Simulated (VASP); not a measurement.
# Find the fault: Bi₂Te₃, charged layer

Bi₂Te₃, sheet, 5 atoms in the cell. RPBE; PAW potentials Te, Bi_d (PBE set).

The run ends normally, but its results are wrong: energies over the neutral cell off by up to 0.1195 eV.

The input:

INCAR.step1:
```
PREC = Accurate
ENCUT = 320
EDIFF = 1E-6
ISMEAR = 0
SIGMA = 0.05
LREAL = F
LASPH = T
ALGO = Normal
NELM = 150
LWAVE = F
LCHARG = F
GGA = RP
KPAR = 4
KERNEL_TRUNCATION/LTRUNCATE = T
KERNEL_TRUNCATION/IDIMENSIONALITY = 2
KERNEL_TRUNCATION/ISURFACE = 1
KERNEL_TRUNCATION/LCOARSEN = F
```

INCAR.step2, as INCAR.step1 but for:
```
+ NELECT = 47.98
```

INCAR.step3 changes the same tag again: NELECT = 47.99.

KPOINTS:
```
Automatic mesh
0
Gamma
  9 9 1
  0 0 0
```

POSCAR:
```
Bi2Te3
1.0
    4.4830081570      0.0000000000      0.0000000000
    2.2415040785      3.8823989493      0.0000000000
    0.0000000000      0.0000000000     21.6007424208
Te Bi
3 2
Direct
    0.0000000000      0.0000000000      0.5000000000
    0.3333333333      0.3333333333      0.6759370644
    0.6666666667      0.6666666667      0.3240629356
    0.3333333333      0.3333333333      0.4036616670
    0.6666666667      0.6666666667      0.5963383330
```

Commands (each step's output is kept before the next begins):
```
cat potpaw_PBE.64/Te/POTCAR potpaw_PBE.64/Bi_d/POTCAR > POTCAR
cp INCAR.step1 INCAR
mpirun -np 4 vasp_std > vasp.out
rm WAVECAR CHG
cp INCAR.step2 INCAR
mpirun -np 4 vasp_std > vasp.out
rm WAVECAR CHG
cp INCAR.step3 INCAR
mpirun -np 4 vasp_std > vasp.out
```

## Answer

Cause: truncation along an axis in the plane. ISURFACE names the axis normal to the slab, along which the Coulomb kernel is cut.

Changes that mend it:
```
(all steps)
- KERNEL_TRUNCATION/ISURFACE = 1
+ KERNEL_TRUNCATION/ISURFACE = 3
```

The working inputs serve as the yardstick here. Their own meshes and cutoffs needn't be converged.

Cost: 3 timed runs behind this (inputs of 5 atoms) took 76 s to 25 min of wall time each, on 4 MPI ranks of Intel Xeon Platinum 8488C (Sapphire Rapids). Among them: RPBE relaxation, 25 min. The hosts were shared with other jobs, which can slow a run.
